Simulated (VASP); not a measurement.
# Li2O (Fm-3m) in VASP: single point with HSE06

Aim: the single point of Li2O with HSE06.

Program: VASP 6.6.1. These are calculated values, not measurements. Logs are shortened: lines on timing, memory, paths and dates and some standing lists are left out, and cuts for length are marked.

**1. The cell of the first run**

Symmetry: Fm-3m, No. 225, cubic system. The conventional cell has a = 4.626 Å, b = 4.626 Å, c = 4.626 Å, α = 90.00°, β = 90.00°, γ = 90.00°. Li (site symmetry -43m) has 4 O at 2.00 Å and 6 Li at 2.31 Å within 2.7 Å. O (site symmetry m-3m) has 8 Li at 2.00 Å within 2.7 Å.

**2. Single point, HSE06, collinear spin, zero start**

Contents of POSCAR:

```
Li2O
1.0
   -4.6262097400      4.6262097400      4.6262097400
    4.6262097400     -4.6262097400      4.6262097400
    4.6262097400      4.6262097400     -4.6262097400
Li O
32 16
Direct
    0.0000000000      0.0000000000      0.2500000000
    0.0000000000      0.2500000000      0.0000000000
    0.0000000000      0.5000000000      0.7500000000
    0.0000000000      0.7500000000      0.5000000000
    0.2500000000      0.0000000000      0.0000000000
    0.2500000000      0.2500000000      0.7500000000
    0.2500000000      0.5000000000      0.5000000000
    0.2500000000      0.7500000000      0.2500000000
    0.5000000000      0.0000000000      0.7500000000
    0.5000000000      0.2500000000      0.5000000000
    0.5000000000      0.5000000000      0.2500000000
    0.5000000000      0.7500000000      0.0000000000
    0.7500000000      0.0000000000      0.5000000000
    0.7500000000      0.2500000000      0.2500000000
    0.7500000000      0.5000000000      0.0000000000
    0.7500000000      0.7500000000      0.7500000000
    0.0000000000      0.0000000000      0.7500000000
    0.0000000000      0.2500000000      0.5000000000
    0.0000000000      0.5000000000      0.2500000000
    0.0000000000      0.7500000000      0.0000000000
    0.2500000000      0.0000000000      0.5000000000
    0.2500000000      0.2500000000      0.2500000000
    0.2500000000      0.5000000000      0.0000000000
    0.2500000000      0.7500000000      0.7500000000
    0.5000000000      0.0000000000      0.2500000000
    0.5000000000      0.2500000000      0.0000000000
    0.5000000000      0.5000000000      0.7500000000
    0.5000000000      0.7500000000      0.5000000000
    0.7500000000      0.0000000000      0.0000000000
    0.7500000000      0.2500000000      0.7500000000
    0.7500000000      0.5000000000      0.5000000000
    0.7500000000      0.7500000000      0.2500000000
    0.0000000000      0.0000000000      0.0000000000
    0.0000000000      0.2500000000      0.7500000000
    0.0000000000      0.5000000000      0.5000000000
    0.0000000000      0.7500000000      0.2500000000
    0.2500000000      0.0000000000      0.7500000000
    0.2500000000      0.2500000000      0.5000000000
    0.2500000000      0.5000000000      0.2500000000
    0.2500000000      0.7500000000      0.0000000000
    0.5000000000      0.0000000000      0.5000000000
    0.5000000000      0.2500000000      0.2500000000
    0.5000000000      0.5000000000      0.0000000000
    0.5000000000      0.7500000000      0.7500000000
    0.7500000000      0.0000000000      0.2500000000
    0.7500000000      0.2500000000      0.0000000000
    0.7500000000      0.5000000000      0.7500000000
    0.7500000000      0.7500000000      0.5000000000
```

Contents of INCAR.step1:

```
SYSTEM = Li2O
ALGO     = Normal         ! electronic algorithm
EDIFF    = 1E-5           ! SCF threshold, eV
ENCUT    = 520            ! plane-wave cutoff, eV
GGA      = PE             ! functional
ISIF     = 2              ! what is computed and relaxed
ISMEAR   = -1             ! smearing method
ISPIN    = 2              ! spin polarisation
LASPH    = .True.         ! aspherical terms in the spheres
LCHARG   = .False.        ! write CHGCAR
LORBIT   = 11             ! projections on sites
LREAL    = Auto         
LUSENCCL = .False.      
LWAVE    = .True.         ! write WAVECAR
MAGMOM   = 0 0 0 0 0 0 0 0 0 0 0 0 0 0 0 0 0 0 0 0 0 0 0 0 0 0 0 0 0 0 0 0 0 0 0 0 0 0 0 0 0 0 0 0 0 0 0 0 ! initial moments
NBANDS   = 130            ! bands
NELM     = 150            ! most SCF steps
PREC     = Accurate       ! precision mode
SIGMA    = 0.01           ! smearing width, eV
```

Contents of INCAR.step2:

```
SYSTEM = Li2O
ALGO     = Normal         ! electronic algorithm
EDIFF    = 1E-6           ! SCF threshold, eV
ENCUT    = 520            ! plane-wave cutoff, eV
GGA      = PE             ! functional
HFSCREEN = 0.2079         ! screening, 1/A
ISIF     = 2              ! what is computed and relaxed
ISMEAR   = -1             ! smearing method
ISPIN    = 2              ! spin polarisation
ISTART   = 1            
LASPH    = .True.         ! aspherical terms in the spheres
LCHARG   = .False.        ! write CHGCAR
LHFCALC  = .True.         ! exact exchange
LORBIT   = 11             ! projections on sites
LREAL    = Auto         
LUSENCCL = .False.      
LWAVE    = .False.        ! write WAVECAR
MAGMOM   = 0 0 0 0 0 0 0 0 0 0 0 0 0 0 0 0 0 0 0 0 0 0 0 0 0 0 0 0 0 0 0 0 0 0 0 0 0 0 0 0 0 0 0 0 0 0 0 0 ! initial moments
NBANDS   = 130            ! bands
NELM     = 150            ! most SCF steps
PREC     = Accurate       ! precision mode
PRECFOCK = Fast         
SIGMA    = 0.01           ! smearing width, eV
```

Contents of KPOINTS:

```
k-points
0
Gamma
  1 1 1
  0 0 0
```

Potentials or basis: VASP PAW PBE potentials, release 64 (Li_sv, O).

On the command line:

```
> cat potpaw_PBE.64/Li_sv/POTCAR potpaw_PBE.64/O/POTCAR > POTCAR
> cp INCAR.step1 INCAR
> mpirun -np 1 vasp_gam > vasp.out
> cp INCAR.step2 INCAR
> mpirun -np 1 vasp_gam > vasp.out
```

OUTCAR:

```text
SYSTEM = Li2O
   EDIFF = 1E-6
   ENCUT = 520
   GGA = PE
   HFSCREEN = 0.2079
   ISIF = 2
   ISMEAR = -1
   ISPIN = 2
   ISTART = 1
   LASPH = .True.
   LHFCALC = .True.
   LORBIT = 11
   LREAL = Auto
   NELM = 150
   PREC = Accurate
   PRECFOCK = Fast

 ion  position               nearest neighbor table
   1  0.000  0.000  0.250-  33 2.00  36 2.00  38 2.00  45 2.00  29 2.31  32 2.31  18 2.31  20 2.31
                            21 2.31  22 2.31
   2  0.000  0.250  0.000-  33 2.00  34 2.00  39 2.00  46 2.00  29 2.31  30 2.31  17 2.31  19 2.31
                            22 2.31  23 2.31
   3  0.000  0.500  0.750-  34 2.00  35 2.00  40 2.00  47 2.00  30 2.31  31 2.31  18 2.31  20 2.31
                            23 2.31  24 2.31
   4  0.000  0.750  0.500-  35 2.00  36 2.00  37 2.00  48 2.00  31 2.31  32 2.31  17 2.31  19 2.31
                            21 2.31  24 2.31
   5  0.250  0.000  0.000-  33 2.00  37 2.00  40 2.00  42 2.00  25 2.31  26 2.31  17 2.31  20 2.31
                            22 2.31  24 2.31
   6  0.250  0.250  0.750-  34 2.00  37 2.00  38 2.00  43 2.00  26 2.31  27 2.31  17 2.31  18 2.31
                            21 2.31  23 2.31
   7  0.250  0.500  0.500-  35 2.00  38 2.00  39 2.00  44 2.00  27 2.31  28 2.31  18 2.31  19 2.31
                            22 2.31  24 2.31
   8  0.250  0.750  0.250-  36 2.00  39 2.00  40 2.00  41 2.00  25 2.31  28 2.31  19 2.31  20 2.31
                            21 2.31  23 2.31
   9  0.500  0.000  0.750-  37 2.00  41 2.00  44 2.00  46 2.00  29 2.31  30 2.31  21 2.31  24 2.31
[... 75 lines left out ...]
  47  0.750  0.500  0.750-   3 2.00  10 2.00  15 2.00  16 2.00  20 2.00  27 2.00  30 2.00  31 2.00

  48  0.750  0.750  0.500-   4 2.00  11 2.00  13 2.00  16 2.00  17 2.00  28 2.00  31 2.00  32 2.00

  LATTYP: Found a body centered cubic cell.
 ALAT       =     9.2524194800

  Lattice vectors:

 A1 = (  -4.6262097400,   4.6262097400,   4.6262097400)
 A2 = (   4.6262097400,  -4.6262097400,   4.6262097400)
 A3 = (   4.6262097400,   4.6262097400,  -4.6262097400)

Analysis of symmetry for initial positions (statically):
=====================================================================
 Subroutine PRICEL returns following result:

  LATTYP: Found a face centered cubic cell.
 ALAT       =     4.6262097400
[... 12 lines left out ...]
 Subroutine GETGRP returns: Found 48 space group operations
 (whereof 48 operations were pure point group operations)
 out of a pool of 48 trial point group operations.

The static configuration has the point symmetry O_h .

Analysis of symmetry for dynamics (positions and initial velocities):
=====================================================================
 Subroutine PRICEL returns following result:

  LATTYP: Found a face centered cubic cell.
 ALAT       =     4.6262097400
[... 12 lines left out ...]
 Subroutine GETGRP returns: Found 48 space group operations
 (whereof 48 operations were pure point group operations)
 out of a pool of 48 trial point group operations.

[... 161 lines left out ...]

 val. band max:        0.1060147426   @ k =   0.0000   0.0000   0.0000
 cond. band min:       6.7083909831   @ k =   0.0000   0.0000   0.0000
 fundamental gap:      6.6023762405
 Fermi energy:         0.4432389768

 spin component 1

 k-point     1 :       0.0000    0.0000    0.0000
  band No.  band energies     occupation
      1     -45.4157      1.00000
      2     -45.2929      1.00000
      3     -45.2929      1.00000
      4     -45.2929      1.00000
      5     -45.2929      1.00000
      6     -45.2929      1.00000
[... 100 lines left out ...]
    107       9.7339      0.00000
    108       9.7339      0.00000
 Fermi energy:         0.4432389768

 spin component 2

 k-point     1 :       0.0000    0.0000    0.0000
  band No.  band energies     occupation
      1     -45.4157      1.00000
      2     -45.2929      1.00000
      3     -45.2929      1.00000
      4     -45.2929      1.00000
      5     -45.2929      1.00000
      6     -45.2929      1.00000
[... 100 lines left out ...]
    107       9.7339      0.00000
    108       9.7339      0.00000
 [bands above 108 left out]

------------------------ aborting loop because EDIFF is reached ----------------------------------------

  FORCE on cell =-STRESS in cart. coord.  units (eV):
  Direction    XX          YY          ZZ          XY          YZ          ZX
  --------------------------------------------------------------------------------------
  -------------------------------------------------------------------------------------
  Total       -7.9993396     -7.9993396     -7.9993396      0.0000000      0.0000000     -0.0000000
  in kB      -32.3615093    -32.3615093    -32.3615093      0.0000000      0.0000000     -0.0000000
  external PRESSURE =     -32.3615093 kB  Pullay stress =       0.0000000 kB

 VOLUME and BASIS-vectors are now :
 -----------------------------------------------------------------------------
  energy-cutoff  :      520.00
  volume of cell :      396.04
      direct lattice vectors                 reciprocal lattice vectors
    -4.626209740  4.626209740  4.626209740     0.000000000  0.108079838  0.108079838
     4.626209740 -4.626209740  4.626209740     0.108079838  0.000000000  0.108079838
     4.626209740  4.626209740 -4.626209740     0.108079838  0.108079838  0.000000000

 POSITION                                       TOTAL-FORCE (eV/Angst)
 -----------------------------------------------------------------------------------
      1.15655      1.15655     -1.15655         0.000000      0.000000      0.000000
      1.15655     -1.15655      1.15655         0.000000      0.000000      0.000000
      5.78276      1.15655     -1.15655         0.000000      0.000000      0.000000
      5.78276     -1.15655      1.15655         0.000000      0.000000      0.000000
     -1.15655      1.15655      1.15655         0.000000     -0.000000      0.000000
      3.46966      3.46966     -1.15655         0.000000      0.000000      0.000000
[... 40 lines left out ...]
      2.31310      4.62621      2.31310        -0.000000     -0.000000      0.000000
      2.31310      2.31310      4.62621        -0.000000     -0.000000      0.000000
 -----------------------------------------------------------------------------------
    total drift:                                0.000036     -0.000004     -0.000012

  FREE ENERGIE OF THE ION-ELECTRON SYSTEM (eV)
  ---------------------------------------------------
  free  energy   TOTEN  =      -267.2858032249 eV

  energy  without entropy=     -267.2858032249  energy(sigma->0) =     -267.28580322

 total charge

# of ion       s       p       d       tot
------------------------------------------
    1        2.032   0.089   0.000   2.122
    2        2.032   0.089   0.000   2.122
    3        2.032   0.089   0.000   2.122
    4        2.032   0.089   0.000   2.122
    5        2.032   0.089   0.000   2.122
    6        2.032   0.089   0.000   2.122
[... 40 lines left out ...]
   47        1.538   3.527   0.000   5.064
   48        1.538   3.527   0.000   5.064
--------------------------------------------------
tot         89.629  59.287   0.000 148.916

 magnetization (x)

# of ion       s       p       d       tot
------------------------------------------
    1        0.000   0.000   0.000   0.000
    2        0.000   0.000   0.000   0.000
    3        0.000   0.000   0.000   0.000
    4        0.000   0.000   0.000   0.000
    5        0.000   0.000   0.000   0.000
    6        0.000   0.000   0.000   0.000
[... 40 lines left out ...]
   47        0.000  -0.000   0.000  -0.000
   48        0.000  -0.000   0.000  -0.000
--------------------------------------------------
tot          0.000   0.000   0.000   0.000
```

Run time: 6.3 min. Hardware: 1 × NVIDIA H100 80GB with 1 thread of AMD EPYC 7R13 (Zen 3), shared host; peak memory 1.5 GiB.

What came out:

* Free energy: -267.2858 eV
* Band gap on the k mesh: 6.60 eV
* Net moment: 0.00 μB per cell
* Valence electrons inside the program's atomic spheres: Li 2.12; O 5.06

Caveat: the k points lie up to 0.96 Å⁻¹ apart; the cutoff is under 1.25 times the usual one of these potentials, so pressure, stress and relaxed cells hold a basis-set (Pulay) error; the PAW data sets were made with another functional, which shifts forces and pressure a little; an odd mesh through Γ misses points on the zone boundary, where band edges can lie.
